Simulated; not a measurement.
All numbers below come from an electronic-structure code, DFT PBE, scalar-relativistic, plane waves, PAW. Settings: cutoff 420 eV, Γ-centred meshes spaced at most about 0.3 Å⁻¹, and about 0.25 Å⁻¹ or finer for metals (2π included), Gaussian smearing. No spin polarisation in the final relaxations.

All energies are static (0 K, no zero-point motion). Lower structures may exist.

**Question.** Order these relaxed structures of HfTe3 by energy, lowest first, with the energy over the lowest of them.
A.

```
Hf Te
1.0
     4.91761    0.00000    0.00000
     0.00000    4.91761    0.00000
     0.00000    0.00000    7.83764
Hf Te
1 3
Direct
  0.00000 0.00000 0.65591
  0.50000 0.00000 0.83992
  0.00000 0.50000 0.83992
  0.00000 0.00000 0.32087
```

B.

```
Hf Te
1.0
     5.95355    0.00000    0.00000
     0.00000    3.91447    0.00000
    -0.69357    0.00000   10.57135
Hf Te
2 6
Direct
  0.26899 0.75000 0.16101
  0.73101 0.25000 0.83899
  0.46966 0.75000 0.68131
  0.53034 0.25000 0.31869
  0.75604 0.75000 0.04948
  0.24396 0.25000 0.95052
  0.95485 0.75000 0.68059
  0.04515 0.25000 0.31941
```

C.

```
Hf Te
1.0
    -3.06403    3.06403    3.06403
     3.06403   -3.06403    3.06403
     3.06403    3.06403   -3.06403
Hf Te
1 3
Direct
  0.00000 0.00000 0.00000
  0.00000 0.50000 0.50000
  0.50000 0.00000 0.50000
  0.50000 0.50000 0.00000
```

**Answer.** B (0 meV/atom), A (480 meV/atom), C (724 meV/atom). Forms: B P2_1/m; A P4mm; C Im-3m. Counting Te atoms around Hf (those within 1.25 times the shortest such distance or 1.15 times the sum of covalent radii, 1.27 where that leaves under three): B has Hf 8; A has Hf 5; C has Hf 6. B holds Te–Te pairs (shortest 2.89 Å) (bonds between like non-metal atoms; other contacts aren't counted).

No dispersion correction is applied, so the spacing and binding between layers, chains or molecules are poorly described (P2_1/m, P4mm), and this can change margins and order among such cells. Spin–orbit coupling, which can matter for Hf and Te, is left out. The P2_1/m cell at 30.8 Å³/atom was relaxed from a Materials Project cell. Cells relaxed within their symmetry can be saddle points. Some types were kept out of the candidates beforehand, so the set may lack a known form.

Run times: 3 of the runs behind this (PBE cell relaxation; inputs of 4 to 8 atoms) took 81 s to 14 min of wall time each, on one thread of Arm Neoverse V1. Launch command: `dft run input.yaml --threads 1 --pin off --max-ram 2560MiB --backend cpu --events-out ev --progress --plain --runs-dir out`. The hosts were shared with other jobs. The program was a development build.
